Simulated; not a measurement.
## Ni$_{3}$Ge: moving Ni off its site

Ni$_{3}$Ge, Pm-3m, a = 3.578 Å. The structure is a Materials Project entry; whether it is the stable form wasn't checked. The program: PBE, PAW, 420 eV, Γ-centred 14×14×14 mesh on 4 atoms, Gaussian smearing 0.15 eV; no spin polarisation.

```
CELL_PARAMETERS angstrom
3.57792 0.00000 0.00000
0.00000 3.57792 0.00000
0.00000 0.00000 3.57792
ATOMIC_POSITIONS crystal
Ni 0.50000 0.00000 0.50000
Ni 0.00000 0.50000 0.50000
Ni 0.50000 0.50000 0.00000
Ge 0.00000 0.00000 0.00000
```

Atom 1 (Ni) moves by x along the unit vector (-1.000, 0.000, 0.000), with its periodic images; all else is held. y is the free energy of the cell over the start, F the force along the path summed over the moved atoms. Symmetry makes y even in x.

```
 x (Å) y (meV) F (eV/Å)
-0.600        ?         ?
-0.300    363.7      2.49
 0.000      0.0      0.00
 0.150     89.0     -1.20
 0.375    576.5     -3.19
 0.450    844.1     -3.96
 0.525   1171.3     -4.78
```

Question: Fit y = c2 x² + c4 x⁴ to the energies of the other rows, give the force constant, and predict energy and force of the missing row.

Answer: Least squares on the rows shown. y = 3941.5 x² + 1118.5 x⁴. The force constant is 2 c2 = 7.88 eV/Å² (for all images moving together, not for a lone atom). The force −dy/dx at the missing row is 5.70 eV/Å (computed 5.66). At x = -0.600 the fit asked for gives 1563.9 meV. The run gave 1562.7 meV, so the fit is 1.2 meV too high, a small miss on the scale of the series.

Cost: 7 runs of about 3.9 core-minutes in all, on Intel Xeon 6975P-C (Granite Rapids) (shared hosts).